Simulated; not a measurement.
**Cu2SnS3, relaxed**

Aim: in Cu2SnS3, a database structure at a slightly changed volume, relax cell and atoms, then read levels, charges and fields where it ends.

Computed, not measured: unnamed code, DFT, r2SCAN, no spin polarisation, plane waves, PAW.

## Step 1: The system as given

The structure is monoclinic, space group Cc (No. 9). Conventional cell: a = 6.626 Å, b = 11.491 Å, c = 6.638 Å, α = 90.00°, β = 109.39°, γ = 90.00°. Cu (site symmetry 1) has 4 S at 2.15 to 2.45 Å as nearest neighbours. Cu (site symmetry 1) has 4 S at 2.20 to 2.41 Å as nearest neighbours. S (site symmetry 1) has 2 Cu at 2.38 to 2.45 Å and 2 Sn at 2.38 to 2.43 Å as nearest neighbours. S (site symmetry 1) has 3 Cu at 2.20 to 2.38 Å and 1 Sn at 2.43 Å as nearest neighbours. S (site symmetry 1) is surrounded by 3 Cu at 2.15 to 2.41 Å and 1 Sn at 2.36 Å. Sn (site symmetry 1) is surrounded by 4 S at 2.36 to 2.43 Å.

Coordinates:

```
CELL_PARAMETERS angstrom
3.31315 5.74535 0.00000
3.31315 -5.74535 0.00000
2.20388 0.00000 -6.26174
ATOMIC_POSITIONS crystal
Cu 0.24300 0.73040 0.50160
Cu 0.73040 0.24300 0.00160
Cu 0.38720 0.56220 0.01810
Cu 0.56220 0.38720 0.51810
S 0.77670 0.93230 0.88770
S 0.93230 0.77670 0.38770
S 0.59680 0.12100 0.38210
S 0.12100 0.59680 0.88210
S 0.46840 0.28740 0.88150
S 0.28740 0.46840 0.38150
Sn 0.08980 0.91020 0.00000
Sn 0.91020 0.08980 0.50000
```

It starts from an earlier solution of the starting cell (checkpoint.read).

## Step 2: The walk to rest

File input.yaml:

```yaml
crystal:
  lattice:
    - [3.31315187, 5.74535294, 0.0]
    - [3.31315187, -5.74535294, 0.0]
    - [2.20388094, 0.0, -6.2617425]
  atoms:
    - { symbol: Cu, position: [0.243, 0.7304, 0.5016] }
    - { symbol: Cu, position: [0.7304, 0.243, 0.0016] }
    - { symbol: Cu, position: [0.3872, 0.5622, 0.0181] }
    - { symbol: Cu, position: [0.5622, 0.3872, 0.5181] }
    - { symbol: S, position: [0.7767, 0.9323, 0.8877] }
    - { symbol: S, position: [0.9323, 0.7767, 0.3877] }
    - { symbol: S, position: [0.5968, 0.121, 0.3821] }
    - { symbol: S, position: [0.121, 0.5968, 0.8821] }
    - { symbol: S, position: [0.4684, 0.2874, 0.8815] }
    - { symbol: S, position: [0.2874, 0.4684, 0.3815] }
    - { symbol: Sn, position: [0.0898, 0.9102, 0.0] }
    - { symbol: Sn, position: [0.9102, 0.0898, 0.5] }
  symmetry: { tolerance: 0.0003 }
kpoints:
  mp_grid: { grid: [4, 4, 4], shift: [0, 0, 0] }
magnetization:
  spin_polarized: false
scf:
  occupations: { method: gaussian, width: 0.0397 }
  lower_state_search: "off"
hamiltonian:
  pseudopotentials: { kind: paw }
  xc: r2scan
basis:
  ecutwfc: 500
  fft_grid_basis: typed
relax:
  max_steps: 60
  cell: { p_target: 0.0 }
output:
  forces: true
  stress: true
  eigenvalues: true
  populations: true
  elf: true
  write_potential: true
  volumetric_format: npy
  dos:
    e_range: [-12, 8]
    de: 0.05
    projected: { site_lists: { Cu: [Cu], S: [S], Sn: [Sn] } }
  bader: false
checkpoint:
  read: saved_state
```

Run with:

```console
> dft run input.yaml --threads 2 --pin off --max-ram 3584MiB --backend cpu --events-out ev --progress --plain --runs-dir out
```

Output:

```text
Warning: RAYON_NUM_THREADS=2 ignored (pool sized by the plan → 2); use --threads N
Engine: dft, aarch64-unknown-linux-gnu
Pseudopotentials: kind: paw
Pseudopotential: Cu, paw, valence charge 19, recommended cutoff 500 eV (meta_gga), Cu.paw
Pseudopotential: S, paw, valence charge 6, recommended cutoff 500 eV (meta_gga), S.paw
Pseudopotential: Sn, paw, valence charge 14, recommended cutoff 500 eV (meta_gga), Sn.paw
Functional definition: r2SCAN
  parameter k0 = 0.174
  parameter k1 = 0.065
  parameter a1 = 4.9479
  exchange = r2scan_x(k0 = k0, k1 = k1, a1 = a1)
  correlation = r2scan_c
Crystal: 12 atoms, lattice volume = 238.387 Å³
Basis set: ecut = 500 eV, 6027 PW (Γ), exchange–correlation on 200×200×200 points (64 copies of the dense FFT grid, shifted against one another)
Bands: 84, of which v1, the nominal top of the filled ones, is band 70 counted from 1 (69 counted from 0)
Symmetry: 2 space group operations
Space group: Cc (ITA 9), of the structure as read, at distance tolerance 1.9e-3 Å
k-points: 24 of 64 (time reversal used)
Non-local potential: Cu, projectors of the file, l = 0: 3, l = 1: 2, l = 2: 3, l = 3: 1
Non-local potential: S, projectors of the file, l = 0: 2, l = 1: 2, l = 2: 2
Non-local potential: Sn, projectors of the file, l = 0: 2, l = 1: 2, l = 2: 2, l = 3: 2
PAW form: soft (Blöchl's): semilocal exchange-correlation on the pseudo side does not see the compensation charge
PAW frozen core: Cu, regenerated for the run's functional (the file was generated under x = pbe(κ = 0.804, μ = 0.2195149727645171), c = pbe(β = 0.06672455060314922))
PAW frozen core: S, regenerated for the run's functional (the file was generated under x = pbe(κ = 0.804, μ = 0.2195149727645171), c = pbe(β = 0.06672455060314922))
PAW frozen core: Sn, regenerated for the run's functional (the file was generated under x = pbe(κ = 0.804, μ = 0.2195149727645171), c = pbe(β = 0.06672455060314922))
PAW one-centre angular grid: Cu, 590 points (default); XC on 160 Gauss nodes
PAW one-centre angular grid: S, 302 points (default); XC on 160 Gauss nodes
PAW one-centre angular grid: Sn, 590 points (default); XC on 249 of its mesh's 2787 points in the sphere
Initial density: read from a saved state, or passed on in memory by an earlier SCF of this step, an earlier step, the calling program or the single point that the run made first
Initial wavefunctions: pseudopotential atomic-orbital guess
Functional: x = r2scan, c = r2scan; τ floored in thin density (d = 2e-4 eV/Å³)
iter 1 solved again at ethr=1.20e-6 eV; its pass at ethr=3.10e-3 eV (dr2=1.68e-3 eV) is discarded
SCF iter   1: F=-44041.730285 eV  HF=-44041.727195 eV  |F-HF|=3.09e-3  |Δ(HF+E_count)|=         —  Δρ=1.00e-3  dr2=1.10e-3  dr2_τ=3.41e-4  ethr=1.20e-6  ⟨swp⟩=3.2  Hψ=13859  notcnv=0
preconditioner: auto → Resta (q_TF=auto, 2.497 Å⁻¹)  ε∞=5.2  [insulator: Δε(μ)=0.260 eV  Ē_g=12.257 eV  σ=0.040 eV  W_gap=1.00  n_scr=62 (ndim 8)  ℏωp=25.0 eV  f_vac=0.040  D(μ)=0.00/eV (n_scr^D=0)  ε∞_Penn≈5.2]
SCF iter   2: F=-44041.730474 eV  HF=-44041.730408 eV  |F-HF|=6.66e-5  |Δ(HF+E_count)|=   3.21e-3  Δρ=6.70e-4  dr2=5.54e-4  dr2_τ=7.23e-5  ethr=7.87e-7  ⟨swp⟩=2.0  Hψ=3381  notcnv=0
SCF iter   3: F=-44041.730584 eV  HF=-44041.730692 eV  |F-HF|=1.09e-4  |Δ(HF+E_count)|=   2.84e-4  Δρ=4.87e-4  dr2=3.57e-4  dr2_τ=2.65e-5  ethr=3.96e-7  ⟨swp⟩=2.0  Hψ=3744  notcnv=0
SCF iter   4: F=-44041.730864 eV  HF=-44041.730861 eV  |F-HF|=3.11e-6  |Δ(HF+E_count)|=   1.69e-4  Δρ=9.24e-5  dr2=1.65e-5  dr2_τ=8.57e-7  ethr=2.55e-7  ⟨swp⟩=2.0  Hψ=3024  notcnv=0
SCF iter   5: F=-44041.730853 eV  HF=-44041.730898 eV  |F-HF|=4.56e-5  |Δ(HF+E_count)|=   3.73e-5  Δρ=1.57e-4  dr2=3.87e-5  dr2_τ=3.37e-7  ethr=1.18e-8  ⟨swp⟩=2.0  Hψ=3696  notcnv=0
SCF iter   6: F=-44041.730892 eV  HF=-44041.730891 eV  |F-HF|=1.16e-6  |Δ(HF+E_count)|=   7.12e-6  Δρ=2.24e-5  dr2=7.25e-7  dr2_τ=1.22e-7  ethr=1.18e-8  ⟨swp⟩=2.0  Hψ=3696  notcnv=0
SCF iter   7: F=-44041.730893 eV  HF=-44041.730893 eV  |F-HF|=1.16e-7  |Δ(HF+E_count)|=   1.60e-6  Δρ=8.20e-6  dr2=1.22e-7  dr2_τ=5.80e-9  ethr=5.18e-10  ⟨swp⟩=2.0  Hψ=3066  notcnv=0
SCF iter   8: F=-44041.730893 eV  HF=-44041.730893 eV  |F-HF|=1.61e-8  |Δ(HF+E_count)|=   1.46e-7  Δρ=2.99e-6  dr2=1.58e-8  dr2_τ=3.52e-10  ethr=7.14e-11  ⟨swp⟩=8.1  Hψ=12071  notcnv=0
SCF 1 converged in 8 iterations: F = -44041.730893 eV  dr2 = 1.58e-8
relax step   1: F+E_penalty+E_count = -44041.73089295 eV  Δ(F+E_penalty+E_count) = +0.000e0 eV  max|allowed force component| = 1.159e0 eV/Å  Δτ_max = 0.0000 Å  P = +2.100 GPa  Ω = 238.387 Å³  (8 SCF iters, dr2 threshold 1.00e-7 eV, accepted)
Crystal: 12 atoms, lattice volume = 242.197 Å³
Basis set: ecut = 500 eV, 6107 PW (Γ), exchange–correlation on 200×200×200 points (64 copies of the dense FFT grid, shifted against one another)
Initial density: handed on by an earlier stage of this run
Initial wavefunctions: those handed on with the density
iter 1 solved again at ethr=3.27e-5 eV; its pass at ethr=3.10e-3 eV (dr2=4.57e-2 eV) is discarded
SCF iter   1: F=-44042.017448 eV  HF=-44041.742159 eV  |F-HF|=2.75e-1  |Δ(HF+E_count)|=         —  Δρ=5.33e-3  dr2=4.70e-2  dr2_τ=4.63e-1  ethr=3.27e-5  ⟨swp⟩=2.5  Hψ=10138  notcnv=0
preconditioner: auto → Resta (q_TF=auto, 2.490 Å⁻¹)  ε∞=5.2  [insulator: Δε(μ)=0.122 eV  Ē_g=12.137 eV  σ=0.040 eV  W_gap=0.97  n_scr=62 (ndim 8)  ℏωp=24.8 eV  f_vac=0.046  D(μ)=0.12/eV (n_scr^D=0)  ε∞_Penn≈5.2]
SCF iter   2: F=-44042.051094 eV  HF=-44042.055651 eV  |F-HF|=4.56e-3  |Δ(HF+E_count)|=   3.13e-1  Δρ=3.06e-3  dr2=1.67e-2  dr2_τ=5.44e-4  ethr=3.27e-5  ⟨swp⟩=3.1  Hψ=4439  notcnv=0
SCF iter   3: F=-44042.047864 eV  HF=-44042.056840 eV  |F-HF|=8.98e-3  |Δ(HF+E_count)|=   1.19e-3  Δρ=2.63e-3  dr2=1.27e-2  dr2_τ=1.31e-4  ethr=1.19e-5  ⟨swp⟩=2.0  Hψ=3086  notcnv=0
SCF iter   4: F=-44042.049167 eV  HF=-44042.057417 eV  |F-HF|=8.25e-3  |Δ(HF+E_count)|=   5.76e-4  Δρ=2.15e-3  dr2=7.32e-3  dr2_τ=1.30e-4  ethr=9.09e-6  ⟨swp⟩=2.0  Hψ=4031  notcnv=0
SCF iter   5: F=-44042.055325 eV  HF=-44042.056459 eV  |F-HF|=1.13e-3  |Δ(HF+E_count)|=   9.58e-4  Δρ=8.49e-4  dr2=1.19e-3  dr2_τ=1.33e-5  ethr=5.23e-6  ⟨swp⟩=2.0  Hψ=2543  notcnv=0
SCF iter   6: F=-44042.055676 eV  HF=-44042.056494 eV  |F-HF|=8.18e-4  |Δ(HF+E_count)|=   3.56e-5  Δρ=6.37e-4  dr2=6.70e-4  dr2_τ=3.44e-6  ethr=8.52e-7  ⟨swp⟩=2.0  Hψ=2666  notcnv=0
SCF iter   7: F=-44042.056380 eV  HF=-44042.056378 eV  |F-HF|=2.63e-6  |Δ(HF+E_count)|=   1.17e-4  Δρ=7.34e-5  dr2=1.12e-5  dr2_τ=2.20e-7  ethr=4.79e-7  ⟨swp⟩=2.0  Hψ=2534  notcnv=0
SCF iter   8: F=-44042.056382 eV  HF=-44042.056383 eV  |F-HF|=6.40e-7  |Δ(HF+E_count)|=   5.10e-6  Δρ=3.57e-5  dr2=2.50e-6  dr2_τ=4.26e-8  ethr=8.02e-9  ⟨swp⟩=2.0  Hψ=2916  notcnv=0
SCF iter   9: F=-44042.056383 eV  HF=-44042.056383 eV  |F-HF|=1.80e-8  |Δ(HF+E_count)|=   6.30e-7  Δρ=6.81e-6  dr2=1.26e-7  dr2_τ=4.92e-9  ethr=8.57e-10  ⟨swp⟩=10.8  Hψ=15314  notcnv=0
SCF 2 converged in 9 iterations: F = -44042.056383 eV  dr2 = 1.26e-7
relax step   2: F+E_penalty+E_count = -44042.05638329 eV  Δ(F+E_penalty+E_count) = -3.255e-1 eV  max|allowed force component| = 5.717e-1 eV/Å  Δτ_max = 0.1021 Å  P = -0.139 GPa  Ω = 242.197 Å³  energy of the carried Pulay correction = -9.663e-4 eV  (9 SCF iters, dr2 threshold 1.20e-6 eV, accepted)
Crystal: 12 atoms, lattice volume = 239.771 Å³
Basis set: ecut = 500 eV, 6035 PW (Γ), exchange–correlation on 200×200×200 points (64 copies of the dense FFT grid, shifted against one another)
iter 1 solved again at ethr=2.99e-5 eV; its pass at ethr=3.10e-3 eV (dr2=4.18e-2 eV) is discarded
SCF iter   1: F=-44042.133452 eV  HF=-44042.051732 eV  |F-HF|=8.17e-2  |Δ(HF+E_count)|=         —  Δρ=5.07e-3  dr2=4.30e-2  dr2_τ=1.97e-1  ethr=2.99e-5  ⟨swp⟩=2.9  Hψ=9116  notcnv=0
preconditioner: auto → Resta (q_TF=auto, 2.494 Å⁻¹)  ε∞=5.2  [insulator: Δε(μ)=0.091 eV  Ē_g=12.164 eV  σ=0.040 eV  W_gap=0.89  n_scr=62 (ndim 8)  ℏωp=24.9 eV  f_vac=0.038  D(μ)=0.34/eV (n_scr^D=0)  ε∞_Penn≈5.2]
SCF iter   2: F=-44042.144183 eV  HF=-44042.162591 eV  |F-HF|=1.84e-2  |Δ(HF+E_count)|=   1.11e-1  Δρ=3.47e-3  dr2=1.85e-2  dr2_τ=3.52e-4  ethr=2.99e-5  ⟨swp⟩=3.0  Hψ=4263  notcnv=0
SCF iter   3: F=-44042.154137 eV  HF=-44042.160963 eV  |F-HF|=6.83e-3  |Δ(HF+E_count)|=   1.63e-3  Δρ=2.43e-3  dr2=9.00e-3  dr2_τ=1.18e-4  ethr=1.32e-5  ⟨swp⟩=2.0  Hψ=3984  notcnv=0
SCF iter   4: F=-44042.159835 eV  HF=-44042.160179 eV  |F-HF|=3.44e-4  |Δ(HF+E_count)|=   7.83e-4  Δρ=9.47e-4  dr2=1.46e-3  dr2_τ=3.04e-5  ethr=6.43e-6  ⟨swp⟩=2.0  Hψ=2484  notcnv=0
SCF iter   5: F=-44042.160148 eV  HF=-44042.160299 eV  |F-HF|=1.52e-4  |Δ(HF+E_count)|=   1.20e-4  Δρ=3.69e-4  dr2=2.71e-4  dr2_τ=2.25e-6  ethr=1.04e-6  ⟨swp⟩=2.0  Hψ=2583  notcnv=0
SCF iter   6: F=-44042.160299 eV  HF=-44042.160336 eV  |F-HF|=3.71e-5  |Δ(HF+E_count)|=   3.71e-5  Δρ=1.89e-4  dr2=7.48e-5  dr2_τ=6.32e-7  ethr=1.93e-7  ⟨swp⟩=2.0  Hψ=2658  notcnv=0
SCF iter   7: F=-44042.160343 eV  HF=-44042.160342 eV  |F-HF|=1.60e-6  |Δ(HF+E_count)|=   5.28e-6  Δρ=5.40e-5  dr2=6.60e-6  dr2_τ=1.55e-7  ethr=5.34e-8  ⟨swp⟩=2.1  Hψ=2737  notcnv=0
SCF iter   8: F=-44042.160344 eV  HF=-44042.160345 eV  |F-HF|=5.00e-7  |Δ(HF+E_count)|=   3.45e-6  Δρ=2.92e-5  dr2=1.48e-6  dr2_τ=2.07e-8  ethr=4.71e-9  ⟨swp⟩=2.0  Hψ=2888  notcnv=0
SCF iter   9: F=-44042.160345 eV  HF=-44042.160345 eV  |F-HF|=5.11e-9  |Δ(HF+E_count)|=   2.89e-7  Δρ=3.55e-6  dr2=4.07e-8  dr2_τ=8.57e-10  ethr=8.57e-10  ⟨swp⟩=10.2  Hψ=14919  notcnv=0
SCF 3 converged in 9 iterations: F = -44042.160345 eV  dr2 = 4.07e-8
relax step   3: F+E_penalty+E_count = -44042.16034528 eV  Δ(F+E_penalty+E_count) = -1.040e-1 eV  max|allowed force component| = 1.844e-1 eV/Å  Δτ_max = 0.0637 Å  P = +0.090 GPa  Ω = 239.771 Å³  energy of the carried Pulay correction = -3.526e-4 eV  (9 SCF iters, dr2 threshold 1.20e-6 eV, accepted)
Crystal: 12 atoms, lattice volume = 239.877 Å³
Basis set: ecut = 500 eV, 6043 PW (Γ), exchange–correlation on 200×200×200 points (64 copies of the dense FFT grid, shifted against one another)
iter 1 solved again at ethr=2.65e-5 eV; its pass at ethr=3.10e-3 eV (dr2=3.71e-2 eV) is discarded
SCF iter   1: F=-44042.115806 eV  HF=-44041.407312 eV  |F-HF|=7.08e-1  |Δ(HF+E_count)|=         —  Δρ=5.10e-3  dr2=3.74e-2  dr2_τ=1.24e0  ethr=2.65e-5  ⟨swp⟩=2.1  Hψ=9824  notcnv=0
preconditioner: auto → Resta (q_TF=auto, 2.494 Å⁻¹)  ε∞=5.2  [insulator: Δε(μ)=0.091 eV  Ē_g=12.167 eV  σ=0.040 eV  W_gap=0.89  n_scr=62 (ndim 8)  ℏωp=24.9 eV  f_vac=0.040  D(μ)=0.37/eV (n_scr^D=0)  ε∞_Penn≈5.2]
SCF iter   2: F=-44042.179200 eV  HF=-44042.178960 eV  |F-HF|=2.40e-4  |Δ(HF+E_count)|=   7.72e-1  Δρ=2.22e-3  dr2=5.30e-3  dr2_τ=5.11e-4  ethr=2.65e-5  ⟨swp⟩=3.7  Hψ=5353  notcnv=0
SCF iter   3: F=-44042.179309 eV  HF=-44042.179666 eV  |F-HF|=3.57e-4  |Δ(HF+E_count)|=   7.06e-4  Δρ=1.40e-3  dr2=2.62e-3  dr2_τ=6.10e-5  ethr=3.79e-6  ⟨swp⟩=2.0  Hψ=2597  notcnv=0
SCF iter   4: F=-44042.176390 eV  HF=-44042.180766 eV  |F-HF|=4.38e-3  |Δ(HF+E_count)|=   1.10e-3  Δρ=1.62e-3  dr2=3.98e-3  dr2_τ=2.90e-5  ethr=1.87e-6  ⟨swp⟩=2.0  Hψ=3759  notcnv=0
SCF iter   5: F=-44042.180244 eV  HF=-44042.180246 eV  |F-HF|=1.22e-6  |Δ(HF+E_count)|=   5.21e-4  Δρ=1.59e-4  dr2=5.56e-5  dr2_τ=1.32e-6  ethr=1.87e-6  ⟨swp⟩=2.0  Hψ=3648  notcnv=0
SCF iter   6: F=-44042.180147 eV  HF=-44042.180328 eV  |F-HF|=1.81e-4  |Δ(HF+E_count)|=   8.22e-5  Δρ=3.04e-4  dr2=1.47e-4  dr2_τ=8.16e-7  ethr=3.97e-8  ⟨swp⟩=2.0  Hψ=3697  notcnv=0
SCF iter   7: F=-44042.180298 eV  HF=-44042.180302 eV  |F-HF|=4.15e-6  |Δ(HF+E_count)|=   2.56e-5  Δρ=5.59e-5  dr2=5.80e-6  dr2_τ=1.17e-7  ethr=3.97e-8  ⟨swp⟩=2.0  Hψ=3696  notcnv=0
SCF iter   8: F=-44042.180302 eV  HF=-44042.180302 eV  |F-HF|=1.78e-8  |Δ(HF+E_count)|=   2.13e-7  Δρ=1.22e-5  dr2=3.61e-7  dr2_τ=7.98e-9  ethr=8.57e-10  ⟨swp⟩=8.4  Hψ=14395  notcnv=0
SCF 4 converged in 8 iterations: F = -44042.180302 eV  dr2 = 3.61e-7
relax step   4: F+E_penalty+E_count = -44042.18030234 eV  Δ(F+E_penalty+E_count) = -1.996e-2 eV  max|allowed force component| = 1.091e-1 eV/Å  Δτ_max = 0.0746 Å  P = -0.008 GPa  Ω = 239.877 Å³  energy of the carried Pulay correction = -3.795e-4 eV  (8 SCF iters, dr2 threshold 1.20e-6 eV, accepted)
Crystal: 12 atoms, lattice volume = 239.572 Å³
iter 1 solved again at ethr=5.59e-6 eV; its pass at ethr=3.10e-3 eV (dr2=7.83e-3 eV) is discarded
SCF iter   1: F=-44042.176118 eV  HF=-44042.124285 eV  |F-HF|=5.18e-2  |Δ(HF+E_count)|=         —  Δρ=2.05e-3  dr2=7.50e-3  dr2_τ=7.99e-2  ethr=5.59e-6  ⟨swp⟩=2.1  Hψ=8956  notcnv=0
preconditioner: auto → Resta (q_TF=auto, 2.495 Å⁻¹)  ε∞=5.2  [insulator: Δε(μ)=0.087 eV  Ē_g=12.179 eV  σ=0.040 eV  W_gap=0.87  n_scr=62 (ndim 8)  ℏωp=24.9 eV  f_vac=0.039  D(μ)=0.39/eV (n_scr^D=0)  ε∞_Penn≈5.2]
SCF iter   2: F=-44042.183792 eV  HF=-44042.184829 eV  |F-HF|=1.04e-3  |Δ(HF+E_count)|=   6.05e-2  Δρ=1.19e-3  dr2=2.03e-3  dr2_τ=7.62e-5  ethr=5.36e-6  ⟨swp⟩=2.6  Hψ=4149  notcnv=0
SCF iter   3: F=-44042.183704 eV  HF=-44042.184924 eV  |F-HF|=1.22e-3  |Δ(HF+E_count)|=   9.52e-5  Δρ=9.79e-4  dr2=1.59e-3  dr2_τ=1.30e-5  ethr=1.45e-6  ⟨swp⟩=2.0  Hψ=3674  notcnv=0
SCF iter   4: F=-44042.184735 eV  HF=-44042.184797 eV  |F-HF|=6.14e-5  |Δ(HF+E_count)|=   1.27e-4  Δρ=4.24e-4  dr2=3.13e-4  dr2_τ=6.96e-6  ethr=1.14e-6  ⟨swp⟩=2.0  Hψ=2679  notcnv=0
SCF iter   5: F=-44042.184771 eV  HF=-44042.184844 eV  |F-HF|=7.31e-5  |Δ(HF+E_count)|=   4.69e-5  Δρ=2.84e-4  dr2=1.39e-4  dr2_τ=1.68e-6  ethr=2.23e-7  ⟨swp⟩=2.3  Hψ=2536  notcnv=0
SCF iter   6: F=-44042.184835 eV  HF=-44042.184844 eV  |F-HF|=9.85e-6  |Δ(HF+E_count)|=   7.08e-7  Δρ=1.04e-4  dr2=2.37e-5  dr2_τ=2.51e-7  ethr=9.92e-8  ⟨swp⟩=2.0  Hψ=2626  notcnv=0
```

(Part 1 of 2 ends here.)

Timing: the run behind this (12 atoms in its input) took 16 min of wall time on 2 threads of Arm Neoverse N1, with a peak memory of 1.2 GiB. The host was shared with other jobs. The program was a development build.
